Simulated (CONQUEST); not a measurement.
Crystal: Sn.

```
Sn
1.0
     4.57264    0.00000    0.00000
     0.00000    4.57264    0.00000
     0.00000    0.00000    6.46669
Sn
4
Direct
  0.00000 0.50000 0.25000
  0.50000 0.00000 0.75000
  0.00000 0.00000 0.50000
  0.50000 0.50000 0.00000
```

This isn't the form of Sn at room conditions, which is tetragonal (white tin).

```yaml
Program: CONQUEST 1.3
Task: single point
Functional: PBE
Potentials_or_basis: PseudoDojo NC PBE, DZP, grid cutoff 120 Ha
k_mesh: 6 × 6 × 4
Occupations: fermi-dirac, width 0.05 eV
Spin: no spin polarisation
```

On this cell: pressure 3.7 GPa; largest force zero by symmetry; band gap on the k mesh none (metal or under the smearing width).

The same run follows on a disturbed copy (atoms moved at random, drawn with an rms of 0.05 Å):

```
CELL_PARAMETERS angstrom
4.57264 0.00000 0.00000
0.00000 4.57264 0.00000
0.00000 0.00000 6.46669
ATOMIC_POSITIONS crystal
Sn 0.01776 0.49615 0.25517
Sn 0.51776 0.99615 0.75517
Sn 0.00185 0.99283 0.50184
Sn 0.50185 0.49283 0.00184
```

Question: What does the disturbed cell give?

Answer: The energy (extrapolated to zero smearing) moves by +11.9 meV/atom; pressure 3.8 GPa; largest force 0.601 eV/Å; band gap on the k mesh none (metal or under the smearing width).

Forces on the atoms (eV/Å):
```
Sn  -0.573 -0.127 -0.109
Sn  -0.573 -0.127 -0.109
Sn   0.574  0.135  0.113
Sn   0.574  0.135  0.113
```

Caveats: the box holds several primitive cells, so bands are folded and the points are those of the box's own zone; the basis of atomic orbitals isn't converged, which shifts pressures, moduli and gaps; the run breaks the cell's symmetry a little (some runs).

Time and hardware: two timed runs behind this (PBE single point) needed 42 s of wall time each, on one thread of Intel Xeon 6975P-C (Granite Rapids). Launch command: `Conquest`. The hosts were shared with other jobs, which can slow a run.
